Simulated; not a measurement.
# Al₃BC₃ — B-10 nuclear quadrupole resonance

Cell: a Materials Project structure (computed, not necessarily an observed phase), its atoms then relaxed with PBE in this cell.

Space group P6_3/mmc (No. 194); a = 3.4275, c = 15.8877 Å, γ = 120.00°.

```csv
site,Wyckoff,site symmetry,x,y,z
Al1,2b,-6m2,0.0000,0.0000,0.2500
Al3,4f,3m.,0.3333,0.6667,0.1221
B,2a,-3m.,0.0000,0.0000,0.0000
C9,2c,-6m2,0.3333,0.6667,0.2500
C11,4e,3m.,0.0000,0.0000,0.0908
```

One atom of each set is listed.

The numbers come from a DFT calculation (PBE, plane waves and PAW, scalar-relativistic, 420 eV cutoff, Γ-centred 9×9×2 k-points, Fermi–Dirac smearing 0.02 eV).

B-10: I = 3, Q = 84.59 mb (year-2017 value). Static lattice, zero field.

**Question.** Predict the zero-field B-10 lines of each site.

**Answer.** The lines follow from diagonalising the quadrupole Hamiltonian.

| site | atoms | V_zz (10²¹ V/m²) | C_Q (MHz) | η | line frequencies (MHz) |
| --- | --- | --- | --- | --- | --- |
| B | 2 | -4.12 | -8.43 | 0.00 | 0.422, 1.26, 2.11 |

**Question.** And for ¹¹B (I = 3/2, Q = 40.59 mb) on B?

**Answer.** C_Q scales with Q to -4.05 MHz, with lines at 2.02 MHz.

An axis of threefold or higher order runs through B, so V_zz lies along it and η is zero.

The relaxation (2 steps) took 18 s of wall time (18 s of CPU time) and 0.46 GiB at its peak, on 1 thread of Arm Neoverse V2 (aarch64; 8 cores open to the job, memory cap 2.5 GiB, no GPU), a shared host with a load of 0.8 a core.
